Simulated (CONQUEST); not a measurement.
# Sn under changes of volume

One of the cells (33.803 Å³/atom); the others are scaled copies at fixed shape and fractional positions:

```
Sn
1.0
     4.57264    0.00000    0.00000
     0.00000    4.57264    0.00000
     0.00000    0.00000    6.46669
Sn
4
Direct
  0.00000 0.50000 0.25000
  0.50000 0.00000 0.75000
  0.00000 0.00000 0.50000
  0.50000 0.50000 0.00000
```

This isn't the form of Sn at room conditions, which is tetragonal (white tin).

| Item | Value |
| --- | --- |
| Program | CONQUEST 1.3 |
| Functional | PBEsol |
| Potentials or basis | PseudoDojo NC PBEsol, DZP, grid of 48 × 48 × 64 points |
| k mesh | 6 × 6 × 4 |
| Occupations | fermi-dirac, width 0.05 eV |
| Spin | no spin polarisation |

```csv
volume (Å³/atom),energy over the lowest point (meV/atom),pressure (GPa)
31.775,45.29,5.1
32.451,?,?
33.127,13.55,2.5
33.803,5.17,1.5
34.479,0.72,0.6
35.155,0.00,-0.3
35.831,2.90,-1.1
```

Problem. What does the run at 32.451 Å³/atom give?

Solution. Energy over the lowest point 26.51 meV/atom; pressure 3.8 GPa.

Worked out: A Birch-Murnaghan fit of order 3 (a polynomial in V^(-2/3)) to the other rows has its minimum at 34.93 Å³/atom with B0 = V·E''(V) = 43 GPa and B' = 4.5. It gives 26.85 meV/atom at 32.451 Å³/atom, against the run's 26.51, and -dE/dV = 3.7 GPa, against 3.8.

Energies are extrapolated to zero smearing.

Caveats: the basis of atomic orbitals isn't converged, which shifts pressures, moduli and gaps; the run breaks the cell's symmetry a little.

Cost: 7 timed runs behind this (PBEsol equation of state) took 40 to 47 s of wall time each (median 43 s), on one thread of Intel Xeon Platinum 8488C (Sapphire Rapids). Launch command: `Conquest`. The hosts were shared with other jobs, which can slow a run.
